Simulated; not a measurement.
Br:

```
CELL_PARAMETERS angstrom
3.36325 -2.32255 0.00000
3.36325 2.32255 0.00000
0.00000 0.00000 8.70230
ATOMIC_POSITIONS crystal
Br 0.36510 0.63490 0.39010
Br 0.13490 0.86510 0.89010
Br 0.63490 0.36510 0.60990
Br 0.86510 0.13490 0.10990
```

* Program: an electronic-structure code
* Task: relaxation of cell and atoms
* Functional: PBE
* Potentials or basis: built-in PAW
* Cutoff: 420 eV (not typed: the program's choice for these potentials)
* k mesh: 7 × 7 × 3
* Occupations: fermi-dirac, width 0.05 eV
* Spin: no spin polarisation

At the start: volume 33.99 Å³/atom.

Problem. How do energy, volume and symmetry change on relaxing?

Solution. It ends after 14 steps and the volume is 40.19 Å³/atom (+18.3 %); space group Cmce (No. 64, to 0.05 Å).

Step by step:
```csv
step,energy change (eV),largest force (eV/Å),volume (Å³)
1,0.0000,0.8701,135.95
2,-0.1040,0.1865,139.68
3,-0.1465,0.0319,142.40
4,-0.1716,0.0674,144.06
5,-0.1780,0.0273,144.78
6,-0.1801,0.0053,147.23
7,-0.1802,0.0026,147.28
8,-0.1868,0.0025,147.28
9,-0.1900,0.0302,149.29
10,-0.1936,0.0466,154.62
11,-0.1948,0.0009,157.12
12,-0.1951,0.0103,160.31
13,-0.1951,0.0006,160.78
14,-0.1958,0.0005,160.78
```

Final structure:
```xyz
4
Lattice="4.3194 -2.1366 0.0000 4.3194 2.1366 0.0000 0.0000 0.0000 8.7106" Properties=species:S:1:pos:R:3 pbc="T T T"
Br    4.3194    0.6054    3.3246
Br    4.3194    1.5312    7.6799
Br    4.3194   -0.6054    5.3860
Br    4.3194   -1.5312    1.0307
```

Caveat: the volume moved by over 15 %; the plane-wave basis is chosen anew once the cell has moved, so the energies of steps on either side of that aren't comparable.

Time and hardware: the PBE cell relaxation behind this (4 atoms in its input) needed 48 s of wall time on 2 threads of Arm Neoverse V1, with a peak memory of 0.43 GiB. The command was `dft run input.yaml --threads 2 --pin off --max-ram 5632MiB --backend cpu --events-out ev --progress --plain --runs-dir out`. The host was shared, so the time is rough. The program was a development build.
